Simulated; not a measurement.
# YbAg: competing structures

All numbers below come from DFT PBE, scalar-relativistic, plane waves, PAW. All cells share a 420 eV cutoff and Γ-centred k meshes spaced at most about 0.3 Å⁻¹ (about 0.25 or finer for metals, 2π included). No spin polarisation.

Energies over the elements count from the elements' standard structures at the same level, with no fitted energy shifts.

Temperature and zero-point effects are left out. Only the structures computed here compete, so a lower one can exist. The k mesh leaves some 4 meV/atom of noise in the energy of each metallic cell. The 4f shell of Yb is treated without a Hubbard U.

Invented guesses and database cells were relaxed alike, and ends that match in structure were merged. ΔE counts from the first row. Coordination counts all near atoms (those within 1.25 times the shortest distance at each site; a plus sign parts nearer from farther groups). The ends were matched against large subsets of the Crystallography Open Database and the Materials Project, so a missing match doesn't prove that a structure is unreported.

```
#                reached from               type and space group  atoms  Å³/atom    coordination  ΔE (meV/atom)  gap on mesh (eV)  in databases                                                checks
1  a cell as deposited in COD                 FeB, Pnma (No. 62)      8     26.1    Yb 7+2, Ag 9              0              0.00           COD                                                     -
2  a cell as deposited in COD  caesium chloride, Pm-3m (No. 221)      2     24.6  Yb 8+6, Ag 8+6              4              0.00           COD                                                     -
3           PrBi type (Fm-3m)         rock salt, Fm-3m (No. 225)      2     28.6      Yb 6, Ag 6            203              0.00      no match  no imaginary mode at Γ (other wave vectors untested)
```

The first two are tied within the noise. The first: Space group Pnma (No. 62), orthorhombic, a = 7.501 Å, b = 4.658 Å, c = 5.982 Å. Yb has 7 Ag at 3.15–3.18 Å and 8 Yb at 3.91–3.99 Å; Ag has 2 Ag at 2.91 Å and 7 Yb at 3.15–3.18 Å. Its energy over the elements is −0.33 eV/atom. It is a structure that the Crystallography Open Database (COD) lists. Another listed form, in Pm-3m, lies only 4 meV/atom higher, within the functional's error.

```cif
data_structure
_symmetry_space_group_name_H-M 'Pnma'
_symmetry_Int_Tables_number 62
_cell_length_a 7.5007
_cell_length_b 4.6582
_cell_length_c 5.9820
_cell_angle_alpha 90.000
_cell_angle_beta 90.000
_cell_angle_gamma 90.000
_cell_volume 209.01
loop_
_atom_site_label
_atom_site_type_symbol
_atom_site_symmetry_multiplicity
_atom_site_Wyckoff_symbol
_atom_site_fract_x
_atom_site_fract_y
_atom_site_fract_z
_atom_site_occupancy
Yb1 Yb 4 c 0.17892 0.25000 0.13623 1
Ag1 Ag 4 c 0.03831 0.25000 0.63759 1
```

The second: Space group Pm-3m (No. 221), cubic, a = 3.665 Å. Around Yb lie 8 Ag at 3.17 Å and 6 Yb at 3.66 Å; Ag has 8 Yb at 3.17 Å and 6 Ag at 3.66 Å. Counting all near atoms, the first has Yb 7+2, Ag 9 and the second has Yb 8+6, Ag 8+6. Cells relaxed within their symmetry can be saddle points.
